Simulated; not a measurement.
CrCuSe2: the effect of functional

CrCuSe2:

```
CELL_PARAMETERS angstrom
1.80048 1.03951 6.32486
-1.80048 1.03951 6.32486
0.00000 -2.07901 6.32486
ATOMIC_POSITIONS crystal
Se 0.26100 0.26100 0.26100
Se 0.73900 0.73900 0.73900
Cu 0.85600 0.85600 0.85600
Cr 0.00000 0.00000 0.00000
```

The cell isn't the ideal one: volume scaled by 0.94.

Alike in all runs:

```yaml
Program: an electronic-structure code
Task: single point
Potentials_or_basis: built-in PAW
k_mesh: 9 × 9 × 9
Occupations: fermi-dirac, width 0.05 eV
Spin: collinear spin, ferromagnetic start
Starting_moments: "[0.0, 0.0, 0.6, 3.0] μB"
```

```tsv
functional	cutoff	gap on the mesh (eV)	pressure (GPa)	moment (μB)	largest force (eV/Å)
LDA	420 eV (not typed: the program's choice for these potentials)	none	-0.8	2.93	0.80
PBEsol	420 eV (not typed: the program's choice for these potentials)	none	2.9	2.97	0.77
r2SCAN	500 eV (not typed: the program's choice for these potentials)	?	?	?	?
```

Task: What does the run with functional r2SCAN give?

Result: gap on the mesh 0.27 eV; pressure 7.4 GPa; moment 3.00 μB; largest force 1.00 eV/Å.

Caveats: only a ferromagnetic start was run, and an antiferromagnetic order may lie lower in energy; the PAW data sets come from PBE, with cores solved anew for the run's functional, which leaves a small shift of forces and pressure; the magnetic or orbital state may not be the lowest (some runs); odd divisions of the mesh miss points on the zone boundary, where band edges often lie, so the gap on the mesh can be too wide (some runs).

A k mesh can miss the band edges.

A gap of «none» marks a metal or a gap under the smearing width.

Runs at the PBE level aren't shown here.

Wall-clock times with 4 atoms in the input: PBEsol single point, 53 s; LDA single point, 64 s; r2SCAN single point, 1.8 min. They ran on 2 threads of AMD EPYC 7R43 (Zen 3). Launch command: `dft run input.yaml --threads 2 --pin off --max-ram 5632MiB --backend cpu --events-out ev --progress --plain --runs-dir out`. This isn't a like-for-like benchmark. The hosts were shared with other jobs. The program was a development build.
